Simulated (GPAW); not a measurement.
# HgS: equation of state with LDA

Crystal: HgS.

```
CELL_PARAMETERS angstrom
0.00000 2.92585 2.92585
2.92585 0.00000 2.92585
2.92585 2.92585 0.00000
ATOMIC_POSITIONS crystal
Hg 0.00000 0.00000 0.00000
S 0.25000 0.25000 0.25000
```

Measurements of this composition are mostly on another form, of space group No. 152.

- Program: GPAW 26.7.0
- Task: equation of state
- Functional: LDA
- Potentials or basis: JTH PAW 2.0, LDA
- Cutoff: 600 eV
- Basis: pw
- k mesh: 6 × 6 × 6
- Occupations: fermi-dirac, width 0.05 eV
- Spin: no spin polarisation
- Maxiter: 150
- Eos scales: [0.94, 0.96, 0.98, 1.0, 1.02, 1.04, 1.06]
- Data set: Hg jth, S jth

- Equilibrium volume: 24.64 Å³/atom
- Bulk modulus: 67 GPa
- Pressure derivative of the bulk modulus: 4.2 (rough: it moves with the points fitted)

Energy against volume, from the lowest point:
```csv
volume (Å³/atom),energy (meV/atom)
23.544,10.98
24.045,3.00
24.546,0.00
25.047,1.56
25.548,6.34
26.049,15.27
26.550,27.13
```

Wall time 67 s on 1 thread of Arm Neoverse V2, on a shared host, peak memory 0.25 GiB.

Caveat: the program truncates these outside data sets. LDA usually gives volumes a few per cent too small.
